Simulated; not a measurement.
**YHg: response to a shear that moves c along a**

The task here is to estimate one member of a computed series from the others.

Computed with an electronic-structure code (DFT PBE, scalar-relativistic, plane waves, PAW, unless a step's input says otherwise).

### The starting structure

The structure is cubic, space group Pm-3m (No. 221). The conventional cell has a = 3.682 Å, b = 3.682 Å, c = 3.682 Å, α = 90.00°, β = 90.00°, γ = 90.00°. Y (site symmetry m-3m) is surrounded by 8 Hg at 3.19 Å. Hg (site symmetry m-3m) has 8 Y at 3.19 Å as nearest neighbours.

Coordinates:

```cif
data_structure
_symmetry_space_group_name_H-M 'Pm-3m'
_symmetry_Int_Tables_number 221
_cell_length_a 3.6820
_cell_length_b 3.6820
_cell_length_c 3.6820
_cell_angle_alpha 90.000
_cell_angle_beta 90.000
_cell_angle_gamma 90.000
_cell_volume 49.92
loop_
_atom_site_label
_atom_site_type_symbol
_atom_site_symmetry_multiplicity
_atom_site_Wyckoff_symbol
_atom_site_fract_x
_atom_site_fract_y
_atom_site_fract_z
_atom_site_occupancy
Y1 Y 1 b 0.50000 0.50000 0.50000 1
Hg1 Hg 1 a 0.00000 0.00000 0.00000 1
```

Source of the structure: the Crystallography Open Database.

Set-up of the first run:

(A quick probe on a coarse mesh, which set the mesh and smearing, is not shown.)

input.yaml reads:

```yaml
crystal:
  lattice:
    - [3.682, 0.0, 0.0]
    - [0.0, 3.682, 0.0]
    - [0.0, 0.0, 3.682]
  atoms:
    - { symbol: "Y", position: [0.5, 0.5, 0.5] }
    - { symbol: Hg, position: [0.0, 0.0, 0.0] }
basis:
  ecutwfc: 420
kpoints:
  mp_grid: { grid: [12, 12, 12] }
hamiltonian:
  xc: pbe
scf:
  occupations: { method: gaussian, width: 0.1 }
output:
  forces: true
  stress: true
  eigenvalues: true
relax:
  adjacent_minimum: "off"
  f_tol: 0.005
  max_steps: 80
  cell: { stress_tol: 0.05 }
```

Among the steps run: Relaxing cell and atoms; Zero strain; Strain +2.0 %; The cell strained by +4.0 %; At +6.0 %; At +8.0 %; At +12.0 %.

One table of the session follows, with a row left open; its other results are not shown here.

It belongs to the step «Energy and stress against strain (a metal throughout)». Lengths are those of the vectors of the cell that was run; stresses in GPa:

| strain (%) | ΔE (meV/atom) | c (Å) |
| --- | --- | --- |
| +0.0 | 0.0 | 3.727 |
| +2.0 | 1.1 | 3.728 |
| +4.0 | 4.6 | 3.730 |
| +6.0 | ? | ? |
| +8.0 | 18.1 | 3.739 |
| +12.0 | 39.2 | 3.754 |

**Question.** Estimate the row for strain (%) = +6.0.

Worked estimate for «ΔE (meV/atom)». A straight line through the neighbours (4.0, 4.6) and (8.0, 18.1) gives 4.6 + (18.1 − 4.6) × (6.0 − 4.0) / (8.0 − 4.0) = 11.4; a parabola fitted to 4 rows on both sides gives 10.4.

**Answer.** ΔE (meV/atom): 10.4; c (Å): 3.734. In «ΔE (meV/atom)» the line misses by +1.0 and the parabola by 0.0.

ΔE is over the unstrained cell. Stress in GPa, positive in compression, on the Cartesian axes of the input. 

Wall time of the runs with 2 atoms in the input: PBE cell relaxation, 12 s; PBE single point (7 runs), 0.65 to 22 s each. They ran on one thread of Intel Xeon 6975P-C (Granite Rapids), where recorded. The times give a sense of scale, and aren't a controlled comparison. Some hosts were shared, so the times are rough. The program was a development build.
